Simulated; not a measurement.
Molecular dynamics on a 2×1×1 supercell (16 atoms) of ZnGaNO (Pmc2_1), relaxed with r2SCAN. Forces come from PBEsol in a plane-wave code: a Langevin thermostat at fixed volume, 600 K, steps of 1.5 fs. Computed, non-magnetic; the trajectory is short and the cell small, so nothing here is a converged average.

```yaml
crystal:
  lattice:
    - [6.4538838927, 0.0, 0.0]
    - [0.0, 5.540766219, 0.0]
    - [0.0, 0.0, 5.2296242961]
  atoms:
    - { symbol: Zn, position: [0.25, 0.1749431111, 0.4905283895] }
    - { symbol: Zn, position: [0.25, 0.8250568889, 0.9905283895] }
    - { symbol: Ga, position: [0.0, 0.3482126605, 0.0067260416] }
    - { symbol: Ga, position: [0.0, 0.6517873395, 0.5067260416] }
    - { symbol: "N", position: [0.0, 0.3367708346, 0.3672230891] }
    - { symbol: "N", position: [0.0, 0.6632291654, 0.8672230891] }
    - { symbol: O, position: [0.25, 0.1804696353, 0.8895184798] }
    - { symbol: O, position: [0.25, 0.8195303647, 0.3895184798] }
    - { symbol: Zn, position: [0.75, 0.1749431111, 0.4905283895] }
    - { symbol: Zn, position: [0.75, 0.8250568889, 0.9905283895] }
    - { symbol: Ga, position: [0.5, 0.3482126605, 0.0067260416] }
    - { symbol: Ga, position: [0.5, 0.6517873395, 0.5067260416] }
    - { symbol: "N", position: [0.5, 0.3367708346, 0.3672230891] }
    - { symbol: "N", position: [0.5, 0.6632291654, 0.8672230891] }
    - { symbol: O, position: [0.75, 0.1804696353, 0.8895184798] }
    - { symbol: O, position: [0.75, 0.8195303647, 0.3895184798] }
kpoints:
  mp_grid: { grid: [2, 2, 4] }
hamiltonian:
  xc: pbesol
scf:
  occupations: { method: fermi_dirac, width: 0.052 }
md:
  ensemble: nvt_langevin
  temperature: 600
  timestep: 1.5
  n_steps: 20
  initial_velocities: maxwell_boltzmann
  seed: 5494
```

Command: `dft run input.yaml --threads 4 --pin off --max-ram 4608MiB --backend cpu --events-out ev --progress --plain --runs-dir out`. Wall time 2.5 min on 4 threads of Arm Neoverse N1 (shared host); peak host memory 0.78 GiB.

```
step  t (fs)  T (K)  free energy F from step 0 (meV/atom)  kinetic energy (meV/atom)  largest force (eV/Å)
   0       0    562                                   0.0                       72.7                  0.13
   1     1.5    534                                   0.9                       69.1                  0.47
   2       3    478                                   3.2                       61.8                  0.80
   3     4.5    448                                   6.8                       57.9                  1.10
   4       6    357                                  11.2                       46.1                  1.37
   5     7.5    350                                  15.7                       45.3                  1.58
   6       9    325                                  20.3                       42.0                  1.75
   7    10.5    304                                  24.9                       39.4                  1.91
   8      12    289                                  28.8                       37.3                  2.01
   9    13.5    285                                  32.1                       36.8                  2.09
  10      15    281                                  34.8                       36.3                  2.15
  11    16.5    306                                  36.9                       39.6                  2.18
  12      18    291                                  38.3                       37.7                  2.17
  13    19.5    251                                  39.3                       32.5                  2.16
  14      21    243                                  39.7                       31.4                  2.12
  15    22.5    229                                  39.8                       29.6                  2.06
  16      24    242                                  39.6                       31.3                  1.99
  17    25.5    261                                  39.0                       33.7                  1.88
  18      27    275                                  38.0                       35.5                  1.73
  19    28.5    326                                  36.9                       42.1                  1.55
  20      30    336                                  36.1                       43.4                  1.40
```

The temperature starts at 562 K, is lowest at step 15 (229 K, 22.5 fs) and ends at 336 K. The thermostat hasn't had time to restore it. The atoms start on their lattice sites with kinetic energy alone, so much of it first passes into potential energy. By the last step the atoms have moved 0.09 Å in the root mean square, the drift of the whole cell taken out, 0.15 Å at most.

Positions (Å) and forces (eV/Å) at step 20:
```
Zn   1.562   1.013   2.566     1.070  -0.492   0.138
Zn   1.508   4.613   5.149     0.289  -0.502   0.026
Ga   0.005   1.855   0.029     0.053   0.420  -0.180
Ga   0.093   3.533   2.657    -0.584   0.459  -0.102
N    0.010   1.797   1.881    -0.583   0.478   0.374
N   -0.024   3.570   4.532    -0.520   0.933   0.228
O    1.594   1.002   4.633     0.432  -0.306  -0.197
O    1.662   4.598   1.965    -0.686  -0.402   0.504
Zn   4.851   1.018   2.588    -0.447  -0.414  -0.176
Zn   4.766   4.608   5.316     0.309  -1.123  -0.600
Ga   3.291   1.891   0.017    -0.943   1.025   0.177
Ga   3.191   3.677   2.661     0.487  -0.970  -0.007
N    3.206   1.860   1.916     0.292   0.229   0.258
N    3.147   3.705   4.551     0.572  -0.425   0.328
O    4.845   0.938   4.634     0.083   0.107   0.075
O    4.878   4.438   2.152     0.175   0.983  -0.847
```
